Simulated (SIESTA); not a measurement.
Fe2O3 (Hematite):

```
Fe O
1.0
     2.51900    1.45435    4.59067
    -2.51900    1.45435    4.59067
     0.00000   -2.90869    4.59067
Fe O
4 6
Cartesian
  0.0000 0.0000 4.8932
  0.0000 0.0000 1.9928
  0.0000 0.0000 8.8788
  0.0000 0.0000 11.7792
  0.7706 -1.5740 8.0337
  -1.7484 0.1197 8.0337
  0.9779 1.4543 8.0337
  -0.7706 1.5740 5.7383
  1.7484 -0.1197 5.7383
  -0.9779 -1.4543 5.7383
```

Base run:

* Program: SIESTA 5.4.2
* Functional: PBEsol
* Potentials or basis: PseudoDojo 0.4 standard (PBEsol files)
* Basis: DZP (energy shift 0.003 Ry; two zetas on semicore shells)
* Grid cutoff: 800 Ry
* Energy shift: 0.003 Ry
* k mesh: 5 × 5 × 5
* Occupations: fermi-dirac, width 0.05 eV
* Spin: collinear spin, ferromagnetic start
* Starting moments: [3.0, 3.0, 3.0, 3.0, 0.0, 0.0, 0.0, 0.0, 0.0, 0.0] μB

Its results: band gap on the k mesh none (metal or under the smearing width); pressure -8.3 GPa; net moment 14.79 μB per cell; site moments Fe +3.38; O +0.21 μB; largest force 0.757 eV/Å.

**Question.** The run is repeated on the same cell with these changes: functional from PBEsol to AM05. What comes out?

**Answer.** Band gap on the k mesh none (metal or under the smearing width); pressure -11.1 GPa; net moment 13.57 μB per cell; site moments Fe +3.15; O +0.16 μB; largest force 0.872 eV/Å.

Caveats: short orbitals over semicore shells can move pressures by several GPa; the basis of atomic orbitals isn't converged, which shifts pressures, moduli and gaps; semilocal functionals often make such compounds metallic where correlation or magnetic order opens a gap, which also shifts bond lengths; only a ferromagnetic start was run, and an antiferromagnetic order may lie lower in energy; the potentials were made for another functional, which shifts forces and pressure (some runs).

Wall times with 10 atoms in the input: AM05 band structure, 3.9 min on one thread of Intel Xeon 6975P-C (Granite Rapids); PBEsol band structure, 6.2 min on one thread of Arm Neoverse V1. Launch command of the longer: `siesta < Fe2O3.fdf > Fe2O3.out 2>&1`. This isn't a like-for-like benchmark. The hosts were shared with other jobs, which can slow a run.
